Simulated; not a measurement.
Structure: PbClF (P4/nmm) from a database of computed structures, at its r2SCAN+rVV10 minimum. The symmetry is P4/nmm (No. 129, tetragonal); conventional cell a = 4.087 Å, c = 7.188 Å, 20.01 Å³ an atom. Around Pb lie 4 F at 2.52 Å and 5 Cl at 3.07–3.19 Å; around Cl lie 5 Pb at 3.07–3.19 Å and 4 F at 3.25 Å; around F lie 4 Pb at 2.52 Å and 4 Cl at 3.25 Å.

```
CELL_PARAMETERS angstrom
4.08688 0.00000 0.00000
0.00000 4.08688 0.00000
0.00000 0.00000 7.18800
ATOMIC_POSITIONS crystal
Pb 0.00000 0.50000 0.79440
Pb 0.50000 0.00000 0.20560
Cl 0.50000 0.00000 0.64914
Cl 0.00000 0.50000 0.35086
F 0.50000 0.50000 0.00000
F 0.00000 0.00000 0.00000
```

3 runs of the program on this cell differ in the functional (and in the settings that go with it). Levels are in eV from each run's valence top; v1 is the last filled band, c1 the first empty one.

Run A, mean stress +0.6 GPa (compression positive):

| point | v2 | v1 | c1 | c2 |
| --- | --- | --- | --- | --- |
| Γ | -1.26 | -0.37 | 6.65 | 7.76 |
| X | -0.07 | -0.07 | 6.61 | 6.61 |
| M | -0.74 | -0.74 | 7.43 | 7.43 |
| Z | -1.09 | -0.08 | 5.52 | 7.29 |
| R | -0.10 | -0.10 | 6.38 | 6.38 |
| A | -1.28 | -1.28 | 7.42 | 7.42 |

Run B, mean stress +2.0 GPa (compression positive):

| point | v2 | v1 | c1 | c2 |
| --- | --- | --- | --- | --- |
| Γ | -1.21 | -0.35 | 6.07 | 7.16 |
| X | -0.07 | -0.07 | 6.04 | 6.04 |
| M | -0.67 | -0.67 | 6.82 | 6.82 |
| Z | -1.03 | -0.07 | 4.97 | 6.68 |
| R | -0.10 | -0.10 | 5.80 | 5.80 |
| A | -1.22 | -1.22 | 6.82 | 6.82 |

Run C, mean stress +1.2 GPa (compression positive):

| point | v2 | v1 | c1 | c2 |
| --- | --- | --- | --- | --- |
| Γ | -1.07 | -0.29 | 4.99 | 6.03 |
| X | -0.06 | -0.06 | 5.01 | 5.01 |
| M | -0.55 | -0.55 | 5.73 | 5.73 |
| Z | -0.89 | -0.02 | 3.91 | 5.61 |
| R | -0.09 | -0.09 | 4.79 | 4.79 |
| A | -1.08 | -1.08 | 5.72 | 5.72 |

Q: Match the runs to r2SCAN, DDH-PBE0, r2SCAN0.

A: A is r2SCAN0, B is DDH-PBE0, C is r2SCAN. In order of the gap: r2SCAN 3.91, DDH-PBE0 4.97, r2SCAN0 5.52 eV.

Spin-unpolarised throughout; all numbers are computed.

Spin-orbit coupling is left out; in compounds of Pb, Bi, Tl or Hg it can lower a gap by up to about 1 eV, split its edges or invert the bands.

The program warns that its thresholds are loose for a hybrid's stress.

The meshes of the hybrids are coarse, so their gaps aren't converged to the digits shown.

Time and hardware: 7 timed runs behind this (inputs of 6 atoms) took 5.8 to 54 s of wall time each (median 29 s), on 2 threads of AMD EPYC 7R13 (Zen 3), plus one NVIDIA H100 GPU for 2 of the runs. Among them: PBE band structure, 5.8 s on 2 threads; r2SCAN single point, 7.5 s on 2 threads; r2SCAN0 single point, 29 s on one NVIDIA H100 GPU, with 2 threads; r2SCAN+rVV10 relaxation, 53 s on 2 threads. Launch command of the longest: `dft run input.yaml --threads 2 --pin off --max-ram 29491MiB --backend cpu --events-out ev --progress --plain --runs-dir out`. The times give a sense of scale, and aren't a controlled comparison. The hosts were shared, so the times are rough. The program was a development build.
